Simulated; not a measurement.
## Varying the input for YHSe

All trials start from this input:

```yaml
crystal:
  lattice:
    - [3.8409313358, 0.0, 0.0]
    - [-1.9204656679, 3.326344111, 0.0]
    - [0.0, 0.0, 3.91554956]
  atoms:
    - { symbol: "Y", position: [0.0, 0.0, 0.0] }
    - { symbol: H, position: [0.33333333, 0.66666667, 0.0] }
    - { symbol: Se, position: [0.66666667, 0.33333333, 0.5] }
basis:
  ecutwfc: 420
kpoints:
  mp_grid: { grid: [6, 6, 4] }
hamiltonian:
  xc: pbe
scf:
  occupations: { method: gaussian, width: 0.1 }
output:
  forces: true
  stress: true
  eigenvalues: true
```

Command:

```bash
dft run input.yaml --threads 1 --pin off --max-ram 1331MiB --backend cpu --events-out ev --progress --plain --runs-dir out
```

The run converges in 6 SCF iterations on 21 irreducible k-points: pressure 0.21 GPa, gap on the sampled k-points 1.54 eV.

Settings here are deliberately varied, not converged. Each trial's input is given as a difference from the reference's; energies are extrapolated to zero smearing where there is one, and pressure is positive in compression.

Trial 1:

```diff
 crystal:
   atoms:
-    - { symbol: Se, position: [0.66666667, 0.33333333, 0.5] }
+    - { symbol: se, position: [0.666667, 0.333333, 0.5] }
 basis:
-  ecutwfc: 420
+  ecutwfc: 380
 hamiltonian:
+  hubbard: { sites: [{ site: 5, l: d, u_eff: 3.0 }] }
 scf:
+  max_iter: 87
```

The program refuses the input:

```text
Error: YAML parse error: error: line 9 column 17: `se` is not an element symbol (H … Og, case-exact)
```

Next try, with these keys changed back:

```diff
 crystal:
   atoms:
-    - { symbol: se, position: [0.666667, 0.333333, 0.5] }
+    - { symbol: Se, position: [0.6666666667, 0.3333333333, 0.5] }
```

The program refuses the input:

```text
Error: invalid value for `hamiltonian.hubbard.sites[].site`: index 5 out of range (n_sites = 3)
```

Next try, with these keys changed back:

```diff
 hamiltonian:
-  hubbard: { sites: [{ site: 5, l: d, u_eff: 3.0 }] }
```

The run converges in 6 SCF iterations on 21 irreducible k-points: energy 0.93 meV per atom above the reference, pressure 0.22 GPa, gap on the sampled k-points 1.54 eV. It warns that the cutoff lies under the recommended one, 420 eV for these potentials.

Trial 2:

```diff
 basis:
-  ecutwfc: 420
+  ecutwfc: "34 Ry"
 kpoints:
-  mp_grid: { grid: [6, 6, 4] }
+  mp_grid: { grid: [3, 2, 3] }
 scf:
-  occupations: { method: gaussian, width: 0.1 }
+  occupations: { method: fixed }
+  max_iter: 57
+magnetization:
+  spin_polarized: true
+  noncollinear: true
```

The program refuses the input:

```text
Error: inconsistent input (magnetization.noncollinear, magnetization.spin_polarized): are mutually exclusive — non-collinear runs carry the full vector magnetisation; drop spin_polarized
```

Next try, with these keys changed back:

```diff
-magnetization:
-  spin_polarized: true
-  noncollinear: true
```

The run converges in 6 SCF iterations on 8 irreducible k-points: energy 75.7 meV per atom above the reference, pressure 1.43 GPa, largest force 0.072 eV/Å, gap on the sampled k-points 1.78 eV. It warns that the mesh lowers the symmetry.

Trial 3:

```diff
 scf:
+  max_iter: 62
 output:
+  force: true
```

The program refuses the input:

```text
Error: YAML parse error: error: line 23 column 3: unknown field `force`, expected one of write_density, write_potential, write_potential_components, volumetric_format, write_bands, fatbands, populations, hubbard, elf, band_densities, bader, dos, optics, efg, charged_corrections, wannier …
```

Trial 4:

```diff
 basis:
+  ecutrho_ratio: 2
 kpoints:
-  mp_grid: { grid: [6, 6, 4] }
+  mp_grid: { grid: [3, 4, 5] }
 scf:
-  occupations: { method: gaussian, width: 0.1 }
+  occupations: { method: tetrahedron_uncorrected }
+  max_iter: 80
+  convergence: { dr2_threshold: "1e-6 eV" }
```

The run converges in 6 SCF iterations on 21 irreducible k-points: energy 10.1 meV per atom above the reference, pressure 0.57 GPa, largest force 0.012 eV/Å, gap on the sampled k-points 1.63 eV. It warns that the printed bands weren't solved further after the SCF; that the density cutoff lies under the recommended one; that the SCF threshold is loose for the forces; that the SCF threshold is loose for the stress; that the mesh lowers the symmetry.